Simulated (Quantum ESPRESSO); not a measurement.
# Sr (Fm-3m) in Quantum ESPRESSO: notebook

Runs on Sr. Level: LDA. Tasks: single point, equation of state.

Everything below comes from runs of Quantum ESPRESSO 7.5. Logs are shortened: lines on timing, memory, paths and dates and some standing lists are left out, and cuts for length are marked.

### 1 Starting point

It takes space group Fm-3m (No. 225, cubic). The conventional cell has a = 6.085 Å, b = 6.085 Å, c = 6.085 Å, α = 90.00°, β = 90.00°, γ = 90.00°. Sr (site symmetry m-3m) has 12 Sr at 4.30 Å as nearest neighbours.

### 2 Single point, LDA, 52.94 Å³/atom

The input, pw.in:

```
&CONTROL
  calculation = 'scf'
  prefix = 'pwscf'
  outdir = './tmp'
  pseudo_dir = './pseudo'
  tprnfor = .true.
  tstress = .true.
  disk_io = 'nowf'
/
&SYSTEM
  ibrav = 0
  nat = 1
  ntyp = 1
  ecutwfc = 68
  nbnd = 10
  occupations = 'smearing'
  smearing = 'fd'
  degauss = 0.00367493
/
&ELECTRONS
  conv_thr = 2d-10
  electron_maxstep = 120
  mixing_beta = 0.5
/
ATOMIC_SPECIES
Sr    87.6200 Sr.upf
CELL_PARAMETERS angstrom
   0.0000000000    2.9802437979    2.9802437979
   2.9802437979    0.0000000000    2.9802437979
   2.9802437979    2.9802437979    0.0000000000
ATOMIC_POSITIONS crystal
Sr     0.0000000000    0.0000000000    0.0000000000
K_POINTS automatic
8 8 8 0 0 0
```

Potentials or basis: PseudoDojo 0.4.1 SR LDA standard.

Launch:

```console
> OMP_NUM_THREADS=1 pw.x -in pw.in > pw.out
```

pw.out:

```text
This program is part of the open-source Quantum ESPRESSO suite
     for quantum simulation of materials; please cite
[... 9 lines left out ...]
     --------------------
     sticks:   dense  smooth     PW     G-vecs:    dense   smooth      PW
     Sum        1189    1189    349                26933    26933    4285

     Using Slab Decomposition

     bravais-lattice index     =            0
     lattice parameter (alat)  =       7.9646  a.u.
     unit-cell volume          =     357.2580 (a.u.)^3
     number of atoms/cell      =            1
     number of atomic types    =            1
     number of electrons       =        10.00
     number of Kohn-Sham states=           10
     kinetic-energy cutoff     =      68.0000  Ry
     charge density cutoff     =     272.0000  Ry
     scf convergence threshold =      2.0E-10
     mixing beta               =       0.5000
     number of iterations used =            8  plain     mixing
     Exchange-correlation= SLA  PW   NOGX NOGC
                           (   1   4   0   0   0   0   0)

     celldm(1)=   7.964631  celldm(2)=   0.000000  celldm(3)=   0.000000
     celldm(4)=   0.000000  celldm(5)=   0.000000  celldm(6)=   0.000000

     crystal axes: (cart. coord. in units of alat)
               a(1) = (   0.000000   0.707107   0.707107 )
               a(2) = (   0.707107   0.000000   0.707107 )
               a(3) = (   0.707107   0.707107   0.000000 )

     reciprocal axes: (cart. coord. in units 2 pi/alat)
               b(1) = ( -0.707107  0.707107  0.707107 )
               b(2) = (  0.707107 -0.707107  0.707107 )
               b(3) = (  0.707107  0.707107 -0.707107 )

     PseudoPot. # 1 for Sr read from file:
     Sr.upf
     Pseudo is Norm-conserving + core correction, Zval = 10.0
     Generated using ONCVPSP code by D. R. Hamann
     Using radial grid of 1812 points,  6 beta functions with:
                l(1) =   0
                l(2) =   0
                l(3) =   1
                l(4) =   1
                l(5) =   2
                l(6) =   2

     atomic species   valence    mass     pseudopotential
     Sr               10.00    87.62000     Sr( 1.00)

     48 Sym. Ops., with inversion, found

   Cartesian axes

     site n.     atom                  positions (alat units)
         1        Sr     tau(   1) = (   0.0000000   0.0000000   0.0000000  )

     number of k points=    29  Fermi-Dirac smearing, width (Ry)=  0.0037
                       cart. coord. in units 2pi/alat
        k(    1) = (   0.0000000   0.0000000   0.0000000), wk =   0.0039062
        k(    2) = (   0.0883883   0.0883883  -0.0883883), wk =   0.0312500
        k(    3) = (   0.1767767   0.1767767  -0.1767767), wk =   0.0312500
        k(    4) = (   0.2651650   0.2651650  -0.2651650), wk =   0.0312500
        k(    5) = (  -0.3535534  -0.3535534   0.3535534), wk =   0.0156250
        k(    6) = (   0.1767767   0.0000000   0.0000000), wk =   0.0234375
[... 21 lines left out ...]
        k(   28) = (  -0.7071068   0.1767767  -0.0000000), wk =   0.0468750
        k(   29) = (  -0.7071068   0.3535534   0.0000000), wk =   0.0234375

     Dense  grid:    26933 G-vectors     FFT dimensions: (  45,  45,  45)

     Initial potential from superposition of free atoms

     starting charge       9.9929, renormalised to      10.0000
     Starting wfcs are    5 randomized atomic wfcs +    5 random wfcs

     Self-consistent Calculation

     iteration #  1     ecut=    68.00 Ry     beta= 0.50
     Davidson diagonalization with overlap
     ethr =  1.00E-02,  avg # of iterations =  7.6

     Threshold (ethr) on eigenvalues was too large:
     Diagonalizing with lowered threshold

     Davidson diagonalization with overlap
     ethr =  1.18E-05,  avg # of iterations =  9.1

     total energy              =     -68.53953797 Ry
     estimated scf accuracy    <       0.00109802 Ry

     iteration #  2     ecut=    68.00 Ry     beta= 0.50
     Davidson diagonalization with overlap
     ethr =  1.10E-05,  avg # of iterations =  1.0

     total energy              =     -68.53958627 Ry
     estimated scf accuracy    <       0.00025546 Ry

     iteration #  3     ecut=    68.00 Ry     beta= 0.50
     Davidson diagonalization with overlap
     ethr =  2.55E-06,  avg # of iterations =  2.8

     total energy              =     -68.53959175 Ry
     estimated scf accuracy    <       0.00000284 Ry

     iteration #  4     ecut=    68.00 Ry     beta= 0.50
     Davidson diagonalization with overlap
     ethr =  2.84E-08,  avg # of iterations =  2.3

     total energy              =     -68.53959253 Ry
     estimated scf accuracy    <       0.00000007 Ry

     iteration #  5     ecut=    68.00 Ry     beta= 0.50
     Davidson diagonalization with overlap
     ethr =  7.04E-10,  avg # of iterations =  2.6

     total energy              =     -68.53959255 Ry
     estimated scf accuracy    <       0.00000002 Ry

     iteration #  6     ecut=    68.00 Ry     beta= 0.50
     Davidson diagonalization with overlap
     ethr =  2.44E-10,  avg # of iterations =  2.0

     End of self-consistent calculation

          k = 0.0000 0.0000 0.0000 (  3383 PWs)   bands (ev):

   -31.2805 -13.1782 -13.1782 -13.1782   1.4612   7.4849   7.4849   7.4849
     9.0040   9.0040

          k = 0.0884 0.0884-0.0884 (  3404 PWs)   bands (ev):

   -31.2780 -13.2128 -13.1828 -13.1828   1.7212   7.1228   7.5962   7.5962
     8.8674   8.8674

          k = 0.1768 0.1768-0.1768 (  3389 PWs)   bands (ev):

   -31.2720 -13.2951 -13.1939 -13.1939   2.4384   6.4218   7.6462   7.6462
     8.9527   8.9527

          k = 0.2652 0.2652-0.2652 (  3398 PWs)   bands (ev):

   -31.2660 -13.3753 -13.2050 -13.2050   3.3957   5.7532   7.4396   7.4396
     9.6213   9.6213

          k =-0.3536-0.3536 0.3536 (  3354 PWs)   bands (ev):

   -31.2635 -13.4080 -13.2095 -13.2095   3.9955   5.3546   7.3322   7.3322
    10.0967  10.0967

          k = 0.1768 0.0000 0.0000 (  3399 PWs)   bands (ev):

   -31.2772 -13.2119 -13.1905 -13.1905   1.8075   7.0293   7.6596   7.6596
     8.4274   9.1386

          k = 0.2652 0.0884-0.0884 (  3399 PWs)   bands (ev):

   -31.2724 -13.2727 -13.2038 -13.2003   2.3738   6.5191   7.5735   7.8122
     8.3266   9.2941

          k = 0.3536 0.1768-0.1768 (  3396 PWs)   bands (ev):

   -31.2663 -13.3490 -13.2156 -13.2148   3.2774   5.9244   7.1504   7.7083
     9.0555   9.8034

          k =-0.2652-0.4419 0.4419 (  3375 PWs)   bands (ev):

   -31.2627 -13.3938 -13.2300 -13.2172   4.1436   5.3763   6.9880   7.5469
     9.9043  10.1224

          k =-0.1768-0.3536 0.3536 (  3385 PWs)   bands (ev):

   -31.2635 -13.3831 -13.2346 -13.2096   3.9088   5.5630   6.9886   7.5655
     9.4949  10.2690

          k =-0.0884-0.2652 0.2652 (  3396 PWs)   bands (ev):

   -31.2683 -13.3240 -13.2252 -13.1964   2.9560   6.1712   7.2029   7.8076
     8.6241   9.7207

          k = 0.0000-0.1768 0.1768 (  3383 PWs)   bands (ev):

   -31.2744 -13.2532 -13.2039 -13.1852   2.1360   6.7331   7.5296   7.8376
     8.4079   9.1416

          k = 0.3536 0.0000 0.0000 (  3399 PWs)   bands (ev):

   -31.2692 -13.2903 -13.2201 -13.2201   2.7539   6.2405   7.2828   8.2038
     8.2038   9.4950

          k = 0.4419 0.0884-0.0884 (  3392 PWs)   bands (ev):

   -31.2644 -13.3387 -13.2400 -13.2333   3.4927   5.8908   6.7148   8.3527
     8.8431   9.8964

          k =-0.1768-0.5303 0.5303 (  3385 PWs)   bands (ev):

   -31.2607 -13.3686 -13.2695 -13.2357   4.4108   5.4898   6.4229   8.1711
     9.5286  10.1920

          k =-0.0884-0.4419 0.4419 (  3381 PWs)   bands (ev):

   -31.2603 -13.3624 -13.2921 -13.2260   4.7304   5.4142   6.2718   8.0211
     9.5560   9.5926

          k = 0.0000-0.3536 0.3536 (  3398 PWs)   bands (ev):

   -31.2635 -13.3432 -13.2746 -13.2097   3.8251   6.0187   6.3890   7.9904
     8.7831  10.3386

          k = 0.5303-0.0000 0.0000 (  3379 PWs)   bands (ev):

   -31.2612 -13.3646 -13.2496 -13.2496   3.9347   5.6610   6.4739   9.1518
     9.1518   9.9100

          k =-0.0884-0.6187 0.6187 (  3375 PWs)   bands (ev):

   -31.2587 -13.3791 -13.2720 -13.2541   4.4978   5.5326   6.2682   9.1423
     9.6756  10.2752

          k = 0.0000-0.5303 0.5303 (  3362 PWs)   bands (ev):

   -31.2584 -13.3570 -13.3111 -13.2444   5.0653   5.3838   6.0805   8.6303
     9.0891   9.8964

          k =-0.7071 0.0000 0.0000 (  3378 PWs)   bands (ev):

   -31.2579 -13.3943 -13.2617 -13.2617   4.4882   5.4561   6.3510  10.1056
    10.4149  10.6199

          k = 0.3536 0.1768 0.0000 (  3391 PWs)   bands (ev):

   -31.2675 -13.3150 -13.2361 -13.2082   3.0415   6.1690   6.9903   8.1696
     8.3560   9.7894

          k =-0.2652-0.4419 0.6187 (  3385 PWs)   bands (ev):

   -31.2627 -13.3580 -13.2615 -13.2215   3.9759   5.7570   6.5325   7.9564
     9.1252  10.3423

          k =-0.1768-0.3536 0.5303 (  3382 PWs)   bands (ev):

   -31.2607 -13.3764 -13.2696 -13.2287   4.6951   5.2592   6.5004   7.8255
     9.5414  10.3894

          k =-0.1768-0.5303 0.7071 (  3375 PWs)   bands (ev):

   -31.2607 -13.3602 -13.2682 -13.2448   4.2109   5.7182   6.2769   8.5160
     9.2585  10.3765

          k =-0.0884-0.4419 0.6187 (  3369 PWs)   bands (ev):

   -31.2587 -13.3552 -13.3020 -13.2500   5.0017   5.4921   6.0704   8.0075
     9.5905  10.4493

          k = 0.0000-0.3536 0.5303 (  3374 PWs)   bands (ev):

   -31.2595 -13.3430 -13.3128 -13.2383   4.8499   5.7470   5.8814   7.9793
     9.5146   9.7794

          k =-0.7071 0.1768-0.0000 (  3366 PWs)   bands (ev):

   -31.2579 -13.3752 -13.2814 -13.2629   4.7884   5.5530   6.1738   8.4900
    10.4178  10.5952

          k =-0.7071 0.3536 0.0000 (  3380 PWs)   bands (ev):

   -31.2579 -13.3285 -13.3285 -13.2641   5.2374   5.8257   5.8257   7.4204
    10.4203  10.6201

     the Fermi energy is     5.1905 ev

!    total energy              =     -68.53959255 Ry
     estimated scf accuracy    <          7.3E-11 Ry
     smearing contrib. (-TS)   =      -0.00045971 Ry
     internal energy E=F+TS    =     -68.53913284 Ry

     The total energy is F=E-TS. E is the sum of the following terms:
     one-electron contribution =     -24.90423080 Ry
     hartree contribution      =      13.60665671 Ry
     xc contribution           =     -16.53675926 Ry
     ewald contribution        =     -40.70479949 Ry

     convergence has been achieved in   6 iterations

     Forces acting on atoms (cartesian axes, Ry/au):

     atom    1 type  1   force =     0.00000000    0.00000000    0.00000000

     Total force =     0.000000     Total SCF correction =     0.000000

     Computing stress (Cartesian axis) and pressure

          total   stress  (Ry/bohr**3)                   (kbar)     P=      -10.58
  -0.00007193   0.00000000   0.00000000          -10.58        0.00        0.00
   0.00000000  -0.00007193   0.00000000            0.00      -10.58        0.00
   0.00000000   0.00000000  -0.00007193            0.00        0.00      -10.58

=------------------------------------------------------------------------------=
   JOB DONE.
=------------------------------------------------------------------------------=
```

It took 17 s on 1 thread of AMD EPYC 7R43 (Zen 3), shared host; peak memory 0.09 GiB.

Results:

* Free energy: -932.5287 eV
* Pressure: -1.1 GPa
* Band gap on the k mesh: none (metal or under the smearing width)

### 3 Single point, LDA, 54.07 Å³/atom

pw.in: that of step 2 with these lines changed.

```diff
@@ -27,5 +27,5 @@
 CELL_PARAMETERS angstrom
-   0.0000000000    2.9802437979    2.9802437979
-   2.9802437979    0.0000000000    2.9802437979
-   2.9802437979    2.9802437979    0.0000000000
+   0.0000000000    3.0012321217    3.0012321217
+   3.0012321217    0.0000000000    3.0012321217
+   3.0012321217    3.0012321217    0.0000000000
 ATOMIC_POSITIONS crystal
```

Potentials or basis: PseudoDojo 0.4.1 SR LDA standard.

Launch:

```console
> OMP_NUM_THREADS=1 pw.x -in pw.in > pw.out
```

Wall time 16 s (1 thread of AMD EPYC 7R43 (Zen 3), shared host); peak memory 0.09 GiB.

The run converged. Its results:

| Item | Value |
| --- | --- |
| Free energy | -932.5205 eV |
| Pressure | -1.3 GPa |
| Band gap on the k mesh | none (metal or under the smearing width) |

### 4 Single point, LDA, 55.19 Å³/atom

pw.in: that of step 3 with these lines changed.

```diff
@@ -27,5 +27,5 @@
 CELL_PARAMETERS angstrom
-   0.0000000000    3.0012321217    3.0012321217
-   3.0012321217    0.0000000000    3.0012321217
-   3.0012321217    3.0012321217    0.0000000000
+   0.0000000000    3.0219309284    3.0219309284
+   3.0219309284    0.0000000000    3.0219309284
+   3.0219309284    3.0219309284    0.0000000000
 ATOMIC_POSITIONS crystal
```

Launch:

```console
> OMP_NUM_THREADS=1 pw.x -in pw.in > pw.out
```

Run time: 18 s. Hardware: 1 thread of AMD EPYC 7R43 (Zen 3), shared host; peak memory 0.09 GiB.

Results (log left out):

| Item | Value |
| --- | --- |
| Free energy | -932.5111 eV |
| Pressure | -1.4 GPa |
| Band gap on the k mesh | none (metal or under the smearing width) |

### 5 Single point, LDA, 56.32 Å³/atom

pw.in: that of step 4 with these lines changed.

```diff
@@ -27,5 +27,5 @@
 CELL_PARAMETERS angstrom
-   0.0000000000    3.0219309284    3.0219309284
-   3.0219309284    0.0000000000    3.0219309284
-   3.0219309284    3.0219309284    0.0000000000
+   0.0000000000    3.0423500000    3.0423500000
+   3.0423500000    0.0000000000    3.0423500000
+   3.0423500000    3.0423500000    0.0000000000
 ATOMIC_POSITIONS crystal
```

Launch:

```console
> OMP_NUM_THREADS=1 pw.x -in pw.in > pw.out
```

Wall time 17 s (1 thread of AMD EPYC 7R43 (Zen 3), shared host); peak memory 0.09 GiB.

The run converged. Its results:

| Quantity | Value |
| --- | --- |
| Free energy | -932.5004 eV |
| Pressure | -1.6 GPa |
| Band gap on the k mesh | none (metal or under the smearing width) |

### 6 Single point, LDA, 57.45 Å³/atom

pw.in: that of step 5 with these lines changed.

```diff
@@ -27,5 +27,5 @@
 CELL_PARAMETERS angstrom
-   0.0000000000    3.0423500000    3.0423500000
-   3.0423500000    0.0000000000    3.0423500000
-   3.0423500000    3.0423500000    0.0000000000
+   0.0000000000    3.0624986004    3.0624986004
+   3.0624986004    0.0000000000    3.0624986004
+   3.0624986004    3.0624986004    0.0000000000
 ATOMIC_POSITIONS crystal
```

Potentials or basis: PseudoDojo 0.4.1 SR LDA standard.

Launch:

```console
> OMP_NUM_THREADS=1 pw.x -in pw.in > pw.out
```

Run time: 17 s. Hardware: 1 thread of AMD EPYC 7R43 (Zen 3), shared host; peak memory 0.09 GiB.

Results (log left out):

```
Free energy            : -932.4885 eV
Pressure               : -1.8 GPa
Band gap on the k mesh : none (metal or under the smearing width)
```

### 7 Single point, LDA, 58.57 Å³/atom

pw.in: that of step 6 with these lines changed.

```diff
@@ -27,5 +27,5 @@
 CELL_PARAMETERS angstrom
-   0.0000000000    3.0624986004    3.0624986004
-   3.0624986004    0.0000000000    3.0624986004
-   3.0624986004    3.0624986004    0.0000000000
+   0.0000000000    3.0823855122    3.0823855122
+   3.0823855122    0.0000000000    3.0823855122
+   3.0823855122    3.0823855122    0.0000000000
 ATOMIC_POSITIONS crystal
```

Launch:

```console
> OMP_NUM_THREADS=1 pw.x -in pw.in > pw.out
```

It took 17 s on 1 thread of AMD EPYC 7R43 (Zen 3), shared host; peak memory 0.09 GiB.

The run converged. Its results:

```
Free energy            : -932.4757 eV
Pressure               : -1.9 GPa
Band gap on the k mesh : none (metal or under the smearing width)
```

### 8 Single point, LDA, 59.70 Å³/atom

pw.in: that of step 7 with these lines changed.

```diff
@@ -27,5 +27,5 @@
 CELL_PARAMETERS angstrom
-   0.0000000000    3.0823855122    3.0823855122
-   3.0823855122    0.0000000000    3.0823855122
-   3.0823855122    3.0823855122    0.0000000000
+   0.0000000000    3.1020190703    3.1020190703
+   3.1020190703    0.0000000000    3.1020190703
+   3.1020190703    3.1020190703    0.0000000000
 ATOMIC_POSITIONS crystal
```

Launch:

```console
> OMP_NUM_THREADS=1 pw.x -in pw.in > pw.out
```

Wall time 18 s (1 thread of AMD EPYC 7R43 (Zen 3), shared host); peak memory 0.09 GiB.

The run converged. Its results:

```
Free energy            : -932.4620 eV
Pressure               : -2.0 GPa
Band gap on the k mesh : none (metal or under the smearing width)
```

### 9 Equation of state, LDA

Potentials or basis: PseudoDojo 0.4.1 SR LDA standard.

This step only gathers the single runs of the series.

Results:

```yaml
Equilibrium_volume: "48.53 Å³/atom (rough: see the caveat)"
Bulk_modulus: 14.1 GPa (rough)
```

Energy against volume, from the lowest point:
```
volume (Å³/atom)  energy (meV/atom)
          52.940               0.00
          54.067               8.11
          55.193              17.60
          56.319              28.31
          57.446              40.13
          58.572              52.94
          59.698              66.65
```

Caveat: the minimum lies near or beyond the end of the volumes run.
